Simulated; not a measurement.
Runs of the program on MoS2. Symmetry: P6_3/mmc, No. 194, hexagonal system. The conventional cell has a = 3.169 Å, b = 3.169 Å, c = 12.324 Å, α = 90.00°, β = 90.00°, γ = 120.00°. Mo (site symmetry -6m2) has 6 S at 2.41 Å as nearest neighbours. S (site symmetry 3m) has 3 Mo at 2.41 Å as nearest neighbours.

```csv
task,level,spin,cell,k mesh,cutoff (eV),smearing,points for each segment of the path,gap on the mesh (eV),pressure (GPa),relaxed volume (Å³/atom),largest force (eV/Å)
relaxation of cell and atoms,revPBE+D4,off,relaxed,10 × 10 × 3,420,fermi-dirac 0.05 eV,-,0.71,0.0,16.78,-
relaxation of cell and atoms,RPBE+D4,off,relaxed,10 × 10 × 3,420,fermi-dirac 0.05 eV,-,0.71,0.0,16.70,-
relaxation of cell and atoms,revPBE+D3(BJ),off,relaxed,10 × 10 × 3,420,fermi-dirac 0.05 eV,-,0.65,0.0,16.55,-
relaxation of cell and atoms,RPBE,off,relaxed,10 × 10 × 3,420,fermi-dirac 0.05 eV,-,1.56,0.0,23.92,-
relaxation of cell and atoms,BLYP,off,relaxed,10 × 10 × 3,420,fermi-dirac 0.05 eV,-,1.38,0.0,29.45,-
relaxation of cell and atoms,BLYP+D3(BJ),off,relaxed,10 × 10 × 3,420,fermi-dirac 0.05 eV,-,0.71,0.0,17.27,-
relaxation of cell and atoms,revPBE,off,relaxed,10 × 10 × 3,420,fermi-dirac 0.05 eV,-,(c),0.0,26.01,-
band structure,PBEsol,"SOC, no magnetisation",as given,7 × 7 × 3,420,fermi-dirac 0.05 eV,14,0.95,-3.0,-,0.31
band structure,BLYP,off,as given,10 × 10 × 3,420,fermi-dirac 0.05 eV,14,0.94,9.4,-,0.33
band structure,r2SCAN,off,as given,10 × 10 × 3,500,fermi-dirac 0.05 eV,14,1.03,0.8,-,(d)
single point,RPBE,off,as given,10 × 10 × 3,420,gaussian 0.02 eV,-,(a),4.7,-,-
relaxation of cell and atoms,BLYP+D4,off,relaxed,10 × 10 × 3,420,fermi-dirac 0.05 eV,-,0.78,0.0,(b),-
```

Alike in all rows: potentials or basis built-in PAW.

**Question.** Estimate the missing entries.

**Answer.** (a) 0.97; (b) 17.67; (c) 1.65; (d) 0.24.

Caveats: the PAW data sets come from PBE, with cores solved anew for the run's functional, which leaves a small shift of forces and pressure; odd divisions of the mesh miss points on the zone boundary, where band edges often lie, so the gap on the mesh can be too wide (some runs); the plane-wave basis is chosen anew once the cell has moved, so the energies of steps on either side of that aren't comparable (some runs); the volume moved by over 15 % (some runs); this functional lacks dispersion, which binds the layers, so the pressure and a relaxed spacing across them are unreliable, and here the layers came unbound (some runs); this functional lacks dispersion, which binds the layers, so the pressure and a relaxed spacing across them are unreliable (some runs); the volume moved by +34 % from the deposited cell, more than functionals usually miss (some runs).

A k mesh can miss the band edges, and rows without SOC leave out spin-orbit coupling on Mo.

Runs at the PBE level aren't shown here.

Run times: 12 timed runs behind this (inputs of 6 atoms) took 8.4 s to 5.5 min of wall time each (median 66 s), on 2 threads of Intel Xeon at 2.5 GHz (Skylake/Cascade Lake). Of these: RPBE single point, 8.4 s; BLYP+D3(BJ) cell relaxation, 43 s; r2SCAN band structure, 52 s; revPBE+D3(BJ) cell relaxation, 71 s; revPBE cell relaxation, 2.8 min; BLYP cell relaxation, 5.5 min. Launch command: `dft run input.yaml --threads 2 --pin off --max-ram 5632MiB --backend cpu --events-out ev --progress --plain --runs-dir out`. Each time covers all that its run computed. The hosts were shared, so the times are rough. The program was a development build.
